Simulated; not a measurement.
A plane-wave DFT run (scalar-relativistic PAW potentials unless the input names others): input and command.

```yaml
crystal:
  lattice:
    - [2.24033303, 0.0, 0.0]
    - [0.0, 2.24033303, 0.0]
    - [0.0, 0.0, 18.7209991]
  atoms:
    - { symbol: Co, position: [0.0, 0.0, 0.3204957154], spin: 1.98 }
    - { symbol: Fe, position: [0.5, 0.5, 0.3803304769], spin: 2.99 }
    - { symbol: Co, position: [0.0, 0.0, 0.4401652385], spin: 1.98 }
    - { symbol: Fe, position: [0.5, 0.5, 0.5], spin: 2.99 }
    - { symbol: Co, position: [0.0, 0.0, 0.5598347615], spin: 1.98 }
    - { symbol: Fe, position: [0.5, 0.5, 0.6196695231], spin: 2.99 }
    - { symbol: Co, position: [0.0, 0.0, 0.6795042846], spin: 1.98 }
basis:
  ecutwfc: 420
kpoints:
  mp_grid: { grid: [12, 12, 1] }
hamiltonian:
  xc: pbesol
scf:
  occupations: { method: gaussian, width: 0.1 }
  max_iter: 100
output:
  forces: true
  eigenvalues: true
  stress: true
magnetization:
  spin_polarized: true
efield:
  axis: 3
  dipole_correction: true
  ramp_width: 0.04
```

```bash
dft run input.yaml --threads 2 --pin off --max-ram 5120MiB --backend cpu --events-out ev --progress --plain --runs-dir out
```

Abridged log:
```
Basis set: ecut = 420 eV, 1867 PW (Γ), exchange–correlation on 30×30×256 points (8 copies of the dense FFT grid, shifted against one another)
Bands: 80, of which v1, the nominal top of the filled ones, is band 58 counted from 1 (57 counted from 0)
Symmetry: 8 space group operations
k-points: 28 of 144
SCF iter   1: F=—  HF=-33637.988255 eV  |F-HF|=—  |Δ(HF+E_count)|=         —  Δρ=2.28e-1 (↑2.28e-1 ↓1.42e-1) dr2=2.03e1  dr2_m=2.71e1  M=5.735 μB ∫|m|=5.760 μB  β_m=0.45  ethr=3.10e-3  p=0.000 e·Å  D=3.56e-13 V/Å  ΔV_dip= 0.00 eV  dr2_dipole=8.95e-7  V_vac-E_F(+/−)=8.23/8.23 eV  ⟨swp⟩=28.4  Hψ=52156  notcnv=0  defer=133
Mixer restart at iter 1: flushing history
efield: sawtooth ramp at fractional position 0.9800 (placed from the atoms, in the widest stretch of the axis that holds none; the zero of the levels goes with the place), width 0.0400; the density the first Hamiltonian is built on has a dipole p = 0.000 e·Å; the dipole correction subtracts the counter field D = 3.56e-13 V/Å, which shifts the + side's vacuum level by  0.00 eV against the − side's; the planar-averaged density in the ramp window peaks in size at 3.5e-5 e/Å³
spin=Collinear: LDOS preconditioning applied to the charge; magnetization (m = ρ↑ − ρ↓) channel mixes plain (no charge-response kernel on spin).
SCF iter   2: F=—  HF=-33653.159423 eV  |F-HF|=—  |Δ(HF+E_count)|=    1.52e1  Δρ=1.06e-1 (↑1.06e-1 ↓9.99e-2) dr2=4.58e0  dr2_m=8.66e0  M=5.410 μB ∫|m|=5.457 μB  β_m=0.48  ethr=3.10e-3  p=0.000 e·Å  D=2.23e-4 V/Å  ΔV_dip= 0.00 eV  dr2_dipole=1.55e-5  V_vac-E_F(+/−)=7.10/7.10 eV  ⟨swp⟩=7.1  Hψ=11812  notcnv=1  defer=598
density mixer auto → msr1: a metal under ldos (density of states about μ 3.88 of a free-electron gas's, 28 screened modes)
SCF iter   3: F=—  HF=-33680.222855 eV  |F-HF|=—  |Δ(HF+E_count)|=    2.71e1  Δρ=3.47e-2 (↑3.47e-2 ↓2.81e-2) dr2=4.35e-1  dr2_m=7.41e-1  M=4.260 μB ∫|m|=4.365 μB  β_m=0.55  ethr=3.10e-3  p= 0.000 e·Å  D=-3.72e-4 V/Å  ΔV_dip=0.01 eV  dr2_dipole=6.24e-5  V_vac-E_F(+/−)=5.22/5.21 eV  ⟨swp⟩=6.5  Hψ=10557  notcnv=0  defer=567
SCF iter   4: F=—  HF=-33684.629897 eV  |F-HF|=—  |Δ(HF+E_count)|=    4.41e0  Δρ=3.66e-2 (↑1.36e-2 ↓3.66e-2) dr2=3.90e-1  dr2_m=5.10e-1  M=3.171 μB ∫|m|=3.299 μB  β_m=0.78  ethr=3.75e-4  p= 0.000 e·Å  D=-3.61e-5 V/Å  ΔV_dip=0.00 eV  dr2_dipole=7.84e-6  V_vac-E_F(+/−)=5.24/5.24 eV  ⟨swp⟩=4.7  Hψ=10962  notcnv=0  defer=538
SCF iter   5: F=—  HF=-33684.895113 eV  |F-HF|=—  |Δ(HF+E_count)|=   2.65e-1  Δρ=1.45e-2 (↑1.45e-2 ↓6.20e-3) dr2=1.35e-1  dr2_m=5.13e-2  M=2.042 μB ∫|m|=2.137 μB  β_m=0.80  ethr=3.36e-4  p= 0.000 e·Å  D=-4.80e-4 V/Å  ΔV_dip=0.01 eV  dr2_dipole=1.27e-4  V_vac-E_F(+/−)=5.09/5.08 eV  ⟨swp⟩=6.1  Hψ=11669  notcnv=0  defer=549
SCF iter   6: F=—  HF=-33685.083013 eV  |F-HF|=—  |Δ(HF+E_count)|=   1.88e-1  Δρ=9.44e-3 (↑6.27e-3 ↓9.44e-3) dr2=7.01e-2  dr2_m=2.94e-2  M=1.886 μB ∫|m|=1.955 μB  β_m=0.84  ethr=1.17e-4  p=0.000 e·Å  D=3.25e-4 V/Å  ΔV_dip=-0.01 eV  dr2_dipole=1.25e-4  V_vac-E_F(+/−)=5.24/5.24 eV  ⟨swp⟩=4.2  Hψ=11355  notcnv=0  defer=537
SCF iter   7: F=—  HF=-33685.096358 eV  |F-HF|=—  |Δ(HF+E_count)|=   1.33e-2  Δρ=6.73e-3 (↑6.73e-3 ↓1.89e-3) dr2=3.74e-2  dr2_m=1.04e-2  M=1.813 μB ∫|m|=1.870 μB  β_m=0.92  ethr=6.04e-5  p= 0.000 e·Å  D=-3.49e-4 V/Å  ΔV_dip=0.01 eV  dr2_dipole=5.67e-5  V_vac-E_F(+/−)=5.12/5.11 eV  ⟨swp⟩=3.2  Hψ=10003  notcnv=0  defer=536
SCF iter   8: F=—  HF=-33685.099782 eV  |F-HF|=—  |Δ(HF+E_count)|=   3.42e-3  Δρ=4.37e-3 (↑3.32e-3 ↓4.37e-3) dr2=3.26e-2  dr2_m=5.71e-4  M=1.705 μB ∫|m|=1.752 μB  β_m=0.69  ethr=3.22e-5  p=0.000 e·Å  D=2.74e-4 V/Å  ΔV_dip=-0.01 eV  dr2_dipole=3.30e-5  V_vac-E_F(+/−)=5.17/5.17 eV  ⟨swp⟩=3.4  Hψ=10491  notcnv=0  defer=531
   ...
SCF iter   8: F=—  HF=-33685.087385 eV  |F-HF|=—  |Δ(HF+E_count)|=   2.80e-3  Δρ=3.60e-3 (↑3.60e-3 ↓1.68e-3) dr2=9.45e-3  dr2_m=3.38e-3  M=0.252 μB ∫|m|=1.389 μB  β_m=0.75  ethr=6.65e-6  p=0.001 e·Å  D=2.34e-3 V/Å  ΔV_dip=-0.04 eV  dr2_dipole=8.72e-5  V_vac-E_F(+/−)=5.17/5.21 eV  ⟨swp⟩=3.6  Hψ=9998  notcnv=0  defer=712
SCF iter   9: F=—  HF=-33685.084459 eV  |F-HF|=—  |Δ(HF+E_count)|=   2.93e-3  Δρ=1.55e-3 (↑1.55e-3 ↓7.35e-4) dr2=1.64e-3  dr2_m=9.09e-4  M=0.181 μB ∫|m|=1.378 μB  β_m=0.88  ethr=6.65e-6  p=0.000 e·Å  D=5.27e-4 V/Å  ΔV_dip=-0.01 eV  dr2_dipole=9.25e-6  V_vac-E_F(+/−)=5.20/5.21 eV  ⟨swp⟩=3.2  Hψ=8307  notcnv=0  defer=712
SCF iter  10: F=—  HF=-33685.084574 eV  |F-HF|=—  |Δ(HF+E_count)|=   1.15e-4  Δρ=1.02e-3 (↑1.02e-3 ↓9.36e-4) dr2=4.14e-4  dr2_m=6.87e-4  M=0.100 μB ∫|m|=1.385 μB  β_m=0.94  ethr=1.41e-6  p=0.000 e·Å  D=9.37e-4 V/Å  ΔV_dip=-0.02 eV  dr2_dipole=5.19e-5  V_vac-E_F(+/−)=5.22/5.23 eV  ⟨swp⟩=3.4  Hψ=8645  notcnv=0  defer=712
SCF iter  11: F=—  HF=-33685.084573 eV  |F-HF|=—  |Δ(HF+E_count)|=   4.74e-7  Δρ=4.93e-4 (↑4.93e-4 ↓2.47e-4) dr2=2.35e-4  dr2_m=4.05e-5  M=0.045 μB ∫|m|=1.391 μB  β_m=0.97  ethr=3.57e-7  p= 0.000 e·Å  D=-4.04e-4 V/Å  ΔV_dip=0.01 eV  dr2_dipole=2.98e-5  V_vac-E_F(+/−)=5.23/5.22 eV  ⟨swp⟩=4.0  Hψ=9754  notcnv=0  defer=712
SCF iter  12: F=—  HF=-33685.084695 eV  |F-HF|=—  |Δ(HF+E_count)|=   1.21e-4  Δρ=6.39e-4 (↑4.54e-4 ↓6.39e-4) dr2=5.63e-4  dr2_m=6.22e-5  M=0.011 μB ∫|m|=1.399 μB  β_m=0.74  ethr=2.03e-7  p=0.001 e·Å  D=9.69e-4 V/Å  ΔV_dip=-0.02 eV  dr2_dipole=1.05e-4  V_vac-E_F(+/−)=5.22/5.24 eV  ⟨swp⟩=4.7  Hψ=10547  notcnv=0  defer=712
SCF iter  13: F=—  HF=-33685.084533 eV  |F-HF|=—  |Δ(HF+E_count)|=   1.61e-4  Δρ=2.02e-4 (↑1.35e-4 ↓2.02e-4) dr2=6.48e-5  dr2_m=3.97e-6  M=0.004 μB ∫|m|=1.401 μB  β_m=0.78  ethr=2.03e-7  p=0.000 e·Å  D=2.38e-4 V/Å  ΔV_dip= 0.00 eV  dr2_dipole=1.15e-6  V_vac-E_F(+/−)=5.23/5.23 eV  ⟨swp⟩=3.1  Hψ=8847  notcnv=0  defer=712
SCF iter  14: F=—  HF=-33685.084520 eV  |F-HF|=—  |Δ(HF+E_count)|=   1.35e-5  Δρ=6.01e-5 (↑6.01e-5 ↓4.80e-5) dr2=4.38e-6  dr2_m=1.69e-6  M=0.005 μB ∫|m|=1.401 μB  β_m=0.89  ethr=5.58e-8  p=0.000 e·Å  D=4.77e-5 V/Å  ΔV_dip= 0.00 eV  dr2_dipole=1.12e-6  V_vac-E_F(+/−)=5.23/5.23 eV  ⟨swp⟩=3.7  Hψ=9438  notcnv=0  defer=712
SCF iter  15: F=—  HF=-33685.084521 eV  |F-HF|=—  |Δ(HF+E_count)|=   9.17e-7  Δρ=2.32e-5 (↑2.32e-5 ↓2.24e-5) dr2=6.78e-7  dr2_m=2.84e-7  M=0.003 μB ∫|m|=1.402 μB  β_m=0.83  ethr=3.78e-9  p=0.000 e·Å  D=2.64e-5 V/Å  ΔV_dip= 0.00 eV  dr2_dipole=4.52e-8  V_vac-E_F(+/−)=5.23/5.23 eV  ⟨swp⟩=5.8  Hψ=11419  notcnv=0  defer=712
an SCF from ferrimagnetic starting moments (-1.98, 2.99, 1.98, 2.99, 1.98, 2.99, 1.98 Bohr magnetons, atom by atom) was given up at its iteration 15, 4.57 meV above the state that the run had reached, since by an estimate from its pace it could not come under that state, or it stood over it at the last iteration that such an SCF is given: that state stands. To set out from that order, type those moments (crystal.atoms[].spin; where shells were raised to Hund's moment, beside crystal.symmetry.detect: false) under scf.lower_state_search: light. The bands of the close that named these starting mo ...
SCF converged after 17 iterations
Magnetization: 1.6929 μB (58.8465 up, 57.1535 down)
Absolute magnetization: 1.7392 μB (∫|ρ↑−ρ↓|, with the PAW one-centre terms)
Spin contamination: 0.0162 ħ² per cell (⟨S²⟩ above its minimum at these occupations)
Per-site moments (μB) at R_I (Å): [(0.38934020, 0.80032644), (0.20399738, 0.80032644), (0.16449288, 0.80032644), (0.10241659, 0.80032644), (0.16449815, 0.80032644), (0.20400098, 0.80032644), (0.38934639, 0.80032644)]
Free energy (F): -33685.089088 eV
Harris-Foulkes:  -33685.089088 eV  (|F-HF|=2.56e-8)
Internal energy: -33685.038991 eV  (E = F + TS)
E sigma→0 (E₀):  -33685.064040 eV
Entropy (-TS):   -0.050097 eV (-7.157 meV/atom)
Fermi energy:    13.954396 eV
Dipole field:    D = 0.000112 V/Å  (p = 0.000058 e·Å, saw-weighted, corrected)
Work function:   Φ+ = 5.2197 eV   Φ− = 5.2218 eV
Levels:          The Fermi level and band energies are counted from a zero that moves with the ramp; work functions are not
Vacuum region:   at the solve's end the planar-averaged density reaches 2.55e-5 e/Å³ inside the ramp window [0.9266, 0.0734] (bound 1e-5 e/Å³), and -2.17e-5 e/Å³ on another of its planes; by the running means of the window's planes the mean density over a ramp is at most 1.44e-5 e/Å³, which is held to the bound (the quickstart, § The vacuum guard, A window that rings)
--- Forces (eV/Å), atoms counted from 1 ---
  atom   1  Co     0.00000000     0.00000000   -16.00074153
  atom   2  Fe     0.00000000     0.00000000    -3.96003260
  atom   3  Co     0.00000000     0.00000000     0.52633713
  atom   4  Fe     0.00000000     0.00000000    -0.00009220
  atom   5  Co     0.00000000     0.00000000    -0.52640587
  atom   6  Fe     0.00000000     0.00000000     3.96011304
  atom   7  Co     0.00000000     0.00000000    16.00079903
--- Stress (GPa, compression-positive) ---
      215.530359       0.000000       0.000000
        0.000000     215.530359       0.000000
        0.000000       0.000000     211.615162
  P = ⅓ Tr σ = 214.2253 GPa (2142.253 kbar)
```

Task: The run was meant for a cell not far from equilibrium. What should be changed?

Result: The fault is a lattice far too small (lattice vectors times 0.800). Setting it back cures it. The run converged all the same, with an energy at zero smearing 4.4 eV/atom above the reference's, pressure 214.23 GPa (averaged over a cell that holds vacuum), largest force 16.001 eV/Å, no gap on the mesh, so convergence alone doesn't show that an input is right. A reference run of the cell with lattice vectors 2.8004 0.0000 0.0000; 0.0000 2.8004 0.0000; 0.0000 0.0000 23.4012 Å and the atoms in their places converged with pressure -3.51 GPa (averaged over a cell that holds vacuum), largest force 1.096 eV/Å, no gap on the mesh.

It took 58 s on 2 threads of Intel(R) Xeon(R) 6975P-C (Granite Rapids) (shared host), peak memory 0.65 GiB.